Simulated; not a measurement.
# RbSbF6: normal modes

The task, for RbSbF6: relax the cell and compute the harmonic modes.

Program: an electronic-structure code. Level of theory: DFT PBE, scalar-relativistic, plane waves, PAW. These are calculated values, not measurements.

1 further run of the same task is left out (it didn't finish).

## Step 1: The starting structure

Symmetry: R-3, No. 148, trigonal system. The conventional cell has a = 7.549 Å, b = 7.549 Å, c = 7.630 Å, α = 90.00°, β = 90.00°, γ = 120.00°. Rb (site symmetry -3) is surrounded by 12 F at 2.93 to 3.10 Å. Sb (site symmetry -3) has 6 F at 1.90 Å as nearest neighbours. Around F (site symmetry 1) lie 1 Sb at 1.90 Å.

As a file:

```xyz
8
Lattice="3.7746 2.1792 2.5432 -3.7746 2.1792 2.5432 0.0000 -4.3585 2.5432" Properties=species:S:1:pos:R:3 pbc="T T T"
Rb    0.0000    0.0000    3.8148
Sb    0.0000    0.0000    0.0000
F    -0.4283   -2.8898    3.6649
F    -2.2885    1.8158    3.6649
F    -2.7167   -1.0740    3.9647
F     2.2885   -1.8158    3.9647
F     0.4283    2.8898    3.9647
F     2.7167    1.0740    3.6649
```

Source of the structure: the Materials Project (structure only).

## Step 2: Quick check of gap, pressure and forces

input.yaml reads:

```yaml
crystal:
  lattice:
    - [3.7745633417, 2.1792451614, 2.5431962654]
    - [-3.7745633417, 2.1792451614, 2.5431962654]
    - [0.0, -4.3584903228, 2.5431962654]
  atoms:
    - { symbol: Rb, position: [0.5, 0.5, 0.5] }
    - { symbol: Sb, position: [0.0, 0.0, 0.0] }
    - { symbol: F, position: [0.20261545, 0.31607388, 0.92236736] }
    - { symbol: F, position: [0.31607388, 0.92236736, 0.20261545] }
    - { symbol: F, position: [0.07763264, 0.79738455, 0.68392612] }
    - { symbol: F, position: [0.68392612, 0.07763264, 0.79738455] }
    - { symbol: F, position: [0.79738455, 0.68392612, 0.07763264] }
    - { symbol: F, position: [0.92236736, 0.20261545, 0.31607388] }
basis:
  ecutwfc: 420
kpoints:
  mp_grid: { grid: [6, 6, 6] }
hamiltonian:
  xc: pbe
scf:
  occupations: { method: gaussian, width: 0.1 }
output:
  forces: true
  stress: true
  eigenvalues: true
```

The run is started by

```console
$ dft run input.yaml --threads 2 --pin off --max-ram 5120MiB --backend cpu --events-out ev --progress --plain --runs-dir out
```

What it wrote:

```text
Warning: RAYON_NUM_THREADS=2 ignored (pool sized by the plan → 2); use --threads N
Engine: dft, x86_64-unknown-linux-gnu
Pseudopotentials: kind: paw
Pseudopotential: Rb, paw, valence charge 9, recommended cutoff 420 eV (normal), Rb.paw
Pseudopotential: Sb, paw, valence charge 15, recommended cutoff 420 eV (normal), Sb.paw
Pseudopotential: F, paw, valence charge 7, recommended cutoff 420 eV (normal), F.paw
Functional definition: PBE
  parameter kappa = 0.804
  parameter beta = 0.06672455060314922
  exchange = pbe_x(kappa = kappa, mu = beta*pi^2/3)
  correlation = pbe_c(beta = beta)
Crystal: 8 atoms, lattice volume = 125.517 Å³
Basis set: ecut = 420 eV, 2451 PW (Γ), exchange–correlation on 72×72×72 points (8 copies of the dense FFT grid, shifted against one another)
Bands: 41, of which v1, the nominal top of the filled ones, is band 33 counted from 1 (32 counted from 0)
Symmetry: 6 space group operations
Space group: R-3 (ITA 148), of the structure as read, at distance tolerance 5.0e-5 Å
k-points: 40 of 216
Non-local potential: Rb, projectors of the file, l = 0: 3, l = 1: 2, l = 2: 2
Non-local potential: Sb, projectors of the file, l = 0: 2, l = 1: 2, l = 2: 2, l = 3: 2
Non-local potential: F, projectors of the file, l = 0: 2, l = 1: 2, l = 2: 1
PAW form: soft (Blöchl's): semilocal exchange-correlation on the pseudo side does not see the compensation charge
PAW one-centre angular grid: Rb, 110 points (default); XC on 64 Gauss nodes
PAW one-centre angular grid: Sb, 590 points (default); XC on 64 Gauss nodes
PAW one-centre angular grid: F, 110 points (default); XC on 64 Gauss nodes
Initial density: superposition of atomic densities (neutral atoms: chi_scale 0, normalization atom), corrected by the library's trained network
Initial wavefunctions: pseudopotential atomic-orbital guess
Functional: x = pbe(κ = 0.804, μ = 0.2195149727645171), c = pbe(β = 0.06672455060314922)
SCF iter   1: F=—  HF=-14605.590680 eV  |F-HF|=—  |Δ(HF+E_count)|=         —  Δρ=7.61e-4  dr2=2.03e-4  ethr=1.77e-3  ⟨swp⟩=6.3  Hψ=7706  notcnv=0  defer=24
preconditioner: auto → Resta (q_TF=auto, 2.451 Å⁻¹)  ε∞=2.7  [insulator: Δε(μ)=5.402 eV  Ē_g=20.854 eV  σ=0.100 eV  W_gap=1.00  n_scr=24 (ndim 8)  ℏωp=26.9 eV  f_vac=0.147  D(μ)=0.00/eV (n_scr^D=0)  ε∞_Penn≈2.7]
SCF iter   2: F=—  HF=-14605.592628 eV  |F-HF|=—  |Δ(HF+E_count)|=   1.95e-3  Δρ=3.74e-4  dr2=4.49e-5  ethr=3.08e-7  ⟨swp⟩=3.0  Hψ=3778  notcnv=0  defer=39
SCF iter   3: F=—  HF=-14605.592946 eV  |F-HF|=—  |Δ(HF+E_count)|=   3.19e-4  Δρ=8.27e-5  dr2=3.75e-6  ethr=6.80e-8  ⟨swp⟩=2.0  Hψ=2327  notcnv=0  defer=6
automatic band count: iteration 3 solves 40 bands in place of 41: the levels show a gap, and the empty bands left out lie too high to hold charge; the band table lists the bands solved (type scf.n_extra_bands for more)
SCF iter   4: F=—  HF=-14605.592958 eV  |F-HF|=—  |Δ(HF+E_count)|=   1.19e-5  Δρ=1.85e-5  dr2=3.83e-7  ethr=5.68e-9  ⟨swp⟩=2.7  Hψ=3095  notcnv=0  defer=6
iter 5 did not close the SCF: its close was put off for the readings that it lacked (scf_convergence_deferred on its scf_iter line)
SCF iter   5: F=-14605.592959 eV  HF=-14605.592959 eV  |F-HF|=2.35e-8  |Δ(HF+E_count)|=   3.98e-7  Δρ=1.07e-5  dr2=7.84e-8  ethr=5.81e-10  ⟨swp⟩=2.0  Hψ=2578  notcnv=0  defer=6
SCF iter   6: F=-14605.592959 eV  HF=-14605.592959 eV  |F-HF|=1.51e-9  |Δ(HF+E_count)|=   1.20e-8  Δρ=2.78e-6  dr2=6.12e-9  ethr=1.19e-10  ⟨swp⟩=7.3  Hψ=6903  notcnv=0
SCF 1 converged in 6 iterations: F = -14605.592959 eV  dr2 = 6.12e-9
SCF converged after 6 iterations
Free energy (F): -14605.592959 eV
Harris-Foulkes:  -14605.592959 eV  (|F-HF|=1.51e-9)
Internal energy: -14605.592959 eV  (E = F + TS)
E sigma→0 (E₀):  -14605.592959 eV
Fermi energy:    3.602473 eV
--- Per-component energies (eV) ---
  E_band       = -581.227686
  E_kinetic    = 1643.122534
  E_local      = -6708.094650  (includes V_loc(G=0)·N_el)
  E_nonlocal   = 986.853922
  E_hartree    = 2645.316165
  E_xc         = -747.026163
  E_vxc        = -846.167756  (∫ρ·V_xc dr)
  E_paw        = -8408.375020  (= ΣΔE_a)
  E_vpaw       = -947.589564  (= ΣTr[D̂ρ^β])
  E_aug_tail   = 0.012296  (compensation charges beyond the density's cutoff)
  E_ewald      = -4017.402042
  E_smearing   = -0.000000  (= −TS)
  E_closure    = 0.000000  (closes the sum)
  Σ components = -14605.592959   (vs F -14605.592959, Δ=0.00e0)
--- Forces (eV/Å), atoms counted from 1 ---
  atom   1  Rb     0.00000000     0.00000000    -0.00000000
  atom   2  Sb     0.00000000     0.00000000     0.00000000
  atom   3  F     -0.10679314     0.40709905     0.30806762
  atom   4  F      0.40595469    -0.11106395     0.30806762
  atom   5  F      0.29916155     0.29603510    -0.30806762
  atom   6  F     -0.40595469     0.11106395    -0.30806762
  atom   7  F      0.10679314    -0.40709905    -0.30806762
  atom   8  F     -0.29916155    -0.29603510     0.30806762
  max |Σ_I F_I| component: 5.55e-17 eV/Å
--- Stress (GPa, compression-positive) ---
        5.057923       0.000001      -0.000000
       -0.000001       5.057923      -0.000000
       -0.000000      -0.000000       5.103290
  P = ⅓ Tr σ = 5.0730 GPa (50.730 kbar)
--- Band table (eV; the first three rows and the last of 40) ---
  k-point 0: bands = ["-26.2488", "-26.2488", "-25.7207", "-25.7190", "-25.7190", "-20.6284", "-20.0951", "-19.2484", "-19.2127", "-19.2127", "-18.2780", "-18.2780", "-5.7028", "-4.6916", "-4.6767", "-4.6767", "-2.4833", "-2.3298", "-2.3298", "-0.9738", "-0.9738", "-0.4828", "-0.2138", "-0.2138", "0.0982", "0.0982", "0.1398", "0.3172", "0.5528", "0.5528", "0.6039", "0.6039", "0.8578", "6.3036", "11.5546", "12.3008", "12.3008", "12.8661", "12.9331", "12.9331"]
  k-point 1: bands = ["-26.2489", "-26.2487", "-25.7207", "-25.7191", "-25.7189", "-20.6059", "-20.1097", "-19.2572", "-19.2230", "-19.2056", "-18.2819", "-18.2744", "-5.7255", "-4.6984", "-4.6672", "-4.6151", "-2.5100", "-2.3896", "-2.3449", "-0.9509", "-0.8767", "-0.4733", "-0.2523", "-0.1830", "0.0407", "0.1019", "0.1471", "0.3005", "0.4340", "0.5731", "0.6095", "0.6628", "0.8686", "6.4919", "11.2978", "12.0930", "12.2708", "12.7898", "13.0816", "13.3336"]
  k-point 2: bands = ["-26.2491", "-26.2486", "-25.7208", "-25.7191", "-25.7187", "-20.5541", "-20.1457", "-19.2877", "-19.2302", "-19.1907", "-18.2900", "-18.2676", "-5.7669", "-4.7134", "-4.6480", "-4.4885", "-2.5813", "-2.4863", "-2.3617", "-0.9451", "-0.6526", "-0.4460", "-0.2450", "-0.1371", "-0.0538", "-0.0242", "0.1221", "0.2184", "0.3690", "0.5747", "0.6297", "0.7643", "0.8861", "6.8829", "10.8359", "11.7556", "12.2929", "13.0333", "13.2428", "13.7678"]
  k-point 39: bands = ["-26.2495", "-26.2495", "-25.7210", "-25.7184", "-25.7184", "-20.4892", "-20.0432", "-19.3438", "-19.2410", "-19.2410", "-18.3284", "-18.3284", "-5.6438", "-4.7917", "-4.6525", "-4.6525", "-2.5304", "-2.2875", "-2.2875", "-0.6888", "-0.4683", "-0.4683", "-0.3893", "-0.3893", "-0.1722", "0.0129", "0.0129", "0.2886", "0.2886", "0.4500", "0.6879", "0.8719", "0.8719", "7.3886", "11.4529", "11.7113", "11.7113", "14.0152", "14.0152", "14.1505"]
```

Run time: 5.8 s. Hardware: 2 threads of AMD EPYC 7R43 (Zen 3), shared host; peak memory 0.53 GiB.

From the probe: pressure 5.1 GPa, largest force 0.52 eV/Å, gap on this mesh 5.40 eV.

(Continued in part 2 of 3.)
